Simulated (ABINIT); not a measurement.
Runs of ABINIT 10.8.3 (patched build) on MgO2. It takes space group Pa-3 (No. 205, cubic). The conventional cell has a = 4.829 Å, b = 4.829 Å, c = 4.829 Å, α = 90.00°, β = 90.00°, γ = 90.00°. Mg (site symmetry -3) is surrounded by 6 O at 2.07 Å. O (site symmetry 3) has 1 O at 1.50 Å as nearest neighbours. The cell is a database's computed one.

| level | potentials or basis | k mesh | mesh quality | gap on the mesh (eV) | pressure (GPa) | largest force (eV/Å) |
| --- | --- | --- | --- | --- | --- | --- |
| LDA | JTH PAW LDA v2.0 | 2 × 2 × 2 | coarse | 3.83 | (c) | 0.61 |
| PBE | JTH PAW PBE v2.0 | 4 × 4 × 4 | not flagged | 3.95 | 5.4 | 0.15 |
| PBE | JTH PAW PBE v2.0 | 2 × 2 × 2 | coarse | (a) | 5.4 | 0.15 |
| LDA | JTH PAW LDA v2.0 | 4 × 4 × 4 | not flagged | 3.76 | -5.5 | 0.61 |
| PBEsol | JTH PAW PBE v2.0 | 2 × 2 × 2 | coarse | 3.93 | 0.5 | 0.40 |
| LDA | JTH PAW LDA v2.0 | 5 × 5 × 5 | not flagged | (b) | -5.5 | 0.61 |
| PBE | JTH PAW PBE v2.0 | 5 × 5 × 5 | not flagged | 3.97 | 5.4 | 0.15 |

Alike in all rows: task single point; no spin polarisation; cell as given; cutoff (eV) 626; smearing fermi-dirac 0.05 eV.

**Question.** Estimate the missing entries.

**Answer.** (a) 4.03; (b) 3.78; (c) -5.4.

Caveats: some runs use coarse meshes; the atomic spheres overlap; an odd mesh through Γ misses points on the zone boundary, where band edges often lie (some runs); the PAW data sets were made with another functional, which shifts forces and pressure a little (some runs).

Wall-clock times with 12 atoms in the input: PBEsol single point, 62 s; LDA single point (3 runs), 23 s to 2 min each; PBE single point (3 runs), 36 s to 2 min each. They ran on one thread of Arm Neoverse V1. Launch command: `abinit run.abi > log 2>&1`. Each time covers all that its run computed. The hosts were shared with other jobs, which can slow a run.
